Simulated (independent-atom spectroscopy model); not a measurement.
## NaSbO₃: electron backscattering and penetration

Material: NaSbO₃, density 4.953 g/cm³ (from a cell in the Crystallography Open Database). Simulated by single-scattering Monte Carlo in a thick homogeneous target (6000 tracks per energy, so values carry statistical noise): Dirac partial-wave elastic cross sections of free atoms and continuous slowing down by the Joy-Luo formula, without straggling or secondary electrons. Tracks are followed down to 3 % of the beam energy or 100 eV, whichever is larger.

Beam tilt 0° from the normal.

```tsv
beam (keV)	backscatter coefficient	mean exit energy / beam energy	depth holding 99 % of tracks (nm)	median deposition depth (nm)	radius holding 90 % of exits (nm)
2	0.28	0.68	51	16	25
10	0.29	0.69	600	190	330
50	0.31	0.68	8600	2700	4900
```

Run: 1.8 s of CPU time on 1 thread of Intel(R) Xeon(R) Processor @ 2.60GHz (shared host), peak memory 0.87 GiB.
